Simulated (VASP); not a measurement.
# ZrGeTe: equation of state with PBE

Crystal: ZrGeTe.

```
Te Zr Ge
1.0
     3.86600    0.00000    0.00000
     0.00000    3.86600    0.00000
     0.00000    0.00000    8.59900
Te Zr Ge
2 2 2
Direct
  0.50000 0.00000 0.37200
  0.00000 0.50000 0.62800
  0.50000 0.00000 0.75100
  0.00000 0.50000 0.24900
  0.50000 0.50000 0.00000
  0.00000 0.00000 0.00000
```

| Property | Result |
| --- | --- |
| Program | VASP 6.6.1 |
| Task | equation of state |
| Functional | PBE |
| Potentials or basis | VASP PAW PBE potentials, release 64 (Te, Zr_sv, Ge_d) |
| Cutoff | 520 eV |
| k mesh | 7 × 7 × 3 |
| Occupations | fermi-dirac, width 0.05 eV |
| Spin | no spin polarisation |

| Property | Result |
| --- | --- |
| Equilibrium volume | 22.07 Å³/atom |
| Bulk modulus at fixed shape and positions | 92 GPa |
| Pressure derivative of the bulk modulus | 4.2 |

Energy against volume, from the lowest point:
| volume (Å³/atom) | energy (meV/atom) |
| --- | --- |
| 20.135 | 56.50 |
| 20.563 | 32.82 |
| 20.992 | 15.96 |
| 21.420 | 5.26 |
| 21.848 | 0.12 |
| 22.277 | 0.00 |
| 22.705 | 4.40 |

All runs of the series together: 23 min on 1 thread of Intel(R) Xeon(R) Platinum 8375C CPU @ 2.90GHz (Ice Lake), on a shared host.

Caveat: the cell was scaled at fixed shape and fractional positions, which overstates the stiffness of a crystal with free parameters, most of all of layers and chains. The run has no spin-orbit coupling, so splittings on Te are missing.
